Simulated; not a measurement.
Input and command of a calculation (plane waves; scalar-relativistic PAW potentials unless the input names others):

```yaml
crystal:
  lattice:
    - [3.5123943698, 0.0, 0.0]
    - [-1.7561971849, 3.0418227524, 0.0]
    - [0.0, 0.0, 13.3319403852]
  atoms:
    - { symbol: Te, position: [0.3333333565, 0.6666666435, 0.3858207521] }
    - { symbol: Te, position: [0.6666666435, 0.3333333565, 0.6141792479] }
    - { symbol: Te, position: [0.6666666435, 0.3333333565, 0.8858207521] }
    - { symbol: Te, position: [0.3333333565, 0.6666666435, 0.1141792479] }
    - { symbol: W, position: [0.3333333103, 0.6666666897, 0.75] }
    - { symbol: W, position: [0.6666666897, 0.3333333103, 0.25] }
basis:
  ecutwfc: 420
kpoints:
  mp_grid: { grid: [12, 11, 3] }
hamiltonian:
  xc: pbe
  dispersion: d3bj
scf:
  occupations: { method: gaussian, width: 0.02 }
  max_iter: 60
output:
  forces: true
  eigenvalues: true
  stress: true
```

```bash
dft run input.yaml --threads 1 --pin off --max-ram 2560MiB --backend cpu --events-out ev --progress --plain --runs-dir out
```

Abridged log:
```
Warning: crystal.symmetry: narrowed to the stabiliser of the k-point mesh — unitary ops 24 → 4; excluded 20 operations that carry a point of the 12×11×3 mesh (shift [0, 0, 0]) off the mesh (the run samples exactly the mesh kpoints.mp_grid names, as under crystal.symmetry.detect: false, and its converged state has the mesh's symmetry, not the crystal's; ε∞, the Born charges and the force constants of a linear response (`dielectric:` by the response, `phonons.method: dfpt`) are averaged over those of the crystal's operations that the state keeps within a tolerance, where `mesh_tensors`, `unavera ...
Pseudopotentials: kind: paw
Pseudopotential: Te, paw, valence charge 16, recommended cutoff 420 eV (normal)
Pseudopotential: W, paw, valence charge 14, recommended cutoff 420 eV (normal)
Functional definition: PBE
Crystal: 6 atoms, lattice volume = 142.440 Å³
Basis set: ecut = 420 eV, 2763 PW (Γ), exchange–correlation on 48×48×180 points (8 copies of the dense FFT grid, shifted against one another)
Bands: 56, of which v1, the nominal top of the filled ones, is band 46 counted from 1 (45 counted from 0)
Symmetry: 4 space group operations
k-points: 134 of 396
Initial density: superposition of atomic densities (neutral atoms: chi_scale 0, normalization atom), corrected by the library's trained network
Initial wavefunctions: pseudopotential atomic-orbital guess
Functional: x = pbe(κ = 0.804, μ = 0.21951497), c = pbe(β = 0.06672455)
SCF iter   1: F=—  HF=-48692.968347 eV  |F-HF|=—  |Δ(HF+E_count)|=         —  Δρ=4.24e-3  dr2=2.02e-2  ethr=1.77e-3  ⟨swp⟩=7.2  Hψ=33194  notcnv=0  defer=6
SCF iter   2: F=—  HF=-48692.974253 eV  |F-HF|=—  |Δ(HF+E_count)|=   5.91e-3  Δρ=2.44e-3  dr2=4.75e-3  ethr=2.19e-5  ⟨swp⟩=2.0  Hψ=10798  notcnv=0  defer=381
SCF iter   3: F=—  HF=-48692.977927 eV  |F-HF|=—  |Δ(HF+E_count)|=   3.67e-3  Δρ=3.23e-4  dr2=1.33e-4  ethr=5.16e-6  ⟨swp⟩=2.0  Hψ=9960  notcnv=0  defer=247
automatic band count: iteration 3 solves 55 bands in place of 56: the levels show a gap, and the empty bands left out lie too high to hold charge; the band table lists the bands solved (type scf.n_extra_bands for more)
SCF iter   4: F=—  HF=-48692.978022 eV  |F-HF|=—  |Δ(HF+E_count)|=   9.48e-5  Δρ=6.83e-5  dr2=7.81e-6  ethr=1.44e-7  ⟨swp⟩=2.0  Hψ=9055  notcnv=0  defer=247
SCF iter   5: F=—  HF=-48692.978050 eV  |F-HF|=—  |Δ(HF+E_count)|=   2.78e-5  Δρ=2.27e-5  dr2=8.43e-7  ethr=8.49e-9  ⟨swp⟩=2.0  Hψ=9518  notcnv=0  defer=247
SCF iter   6: F=-48692.978051 eV  HF=-48692.978051 eV  |F-HF|=2.82e-8  |Δ(HF+E_count)|=   7.71e-7  Δρ=5.65e-6  dr2=5.09e-8  ethr=1.09e-10  ⟨swp⟩=9.9  Hψ=30506  notcnv=0
SCF 1 converged in 6 iterations: F = -48692.978051 eV  dr2 = 5.09e-8
SCF converged after 6 iterations
Free energy (F): -48692.978051 eV
Harris-Foulkes:  -48692.978051 eV  (|F-HF|=2.82e-8)
Internal energy: -48692.978051 eV  (E = F + TS)
E sigma→0 (E₀):  -48692.978051 eV
Fermi energy:    14.353269 eV
  E_disp       = -3.370769  (pairwise vdW)
--- Forces (eV/Å), atoms counted from 1 ---
  atom   1  Te    -0.00003169    -0.00001688     0.00272993
  atom   2  Te     0.00003169     0.00001688    -0.00272993
  atom   3  Te     0.00003169     0.00001688     0.00272993
  atom   4  Te    -0.00003169    -0.00001688    -0.00272993
  atom   5  W     -0.00005444    -0.00003668     0.00000000
  atom   6  W      0.00005444     0.00003668     0.00000000
--- Stress (GPa, compression-positive) ---
        0.000376       0.000137       0.000000
        0.000137      -0.000704       0.000000
        0.000000       0.000000       2.518144
  P = ⅓ Tr σ = 0.8393 GPa (8.393 kbar)
```

One setting here is unusual or wrong in general: a mesh that breaks the symmetry (kpoints.mp_grid.grid: [12, 12, 2] → [12, 11, 3]). For this cell it did little harm to the result: the run converged in 6 SCF iterations with an energy at zero smearing 0.27 meV/atom below the reference's, pressure 0.84 GPa, largest force 0.003 eV/Å, gap on the mesh 0.57 eV. The program drops the symmetry operations that the mesh breaks, which leaves more k-points to solve, 134 here. A reference run on usual settings, whose relaxation ended at this geometry, converged, and the end of its own relaxation has pressure 0.85 GPa, largest force 0.000 eV/Å, gap on the mesh 0.63 eV (its cell was held, or driven to that pressure on purpose).

The run took 24 s on 1 thread of Intel(R) Xeon(R) 6975P-C (Granite Rapids), on a shared host, peak memory 0.93 GiB.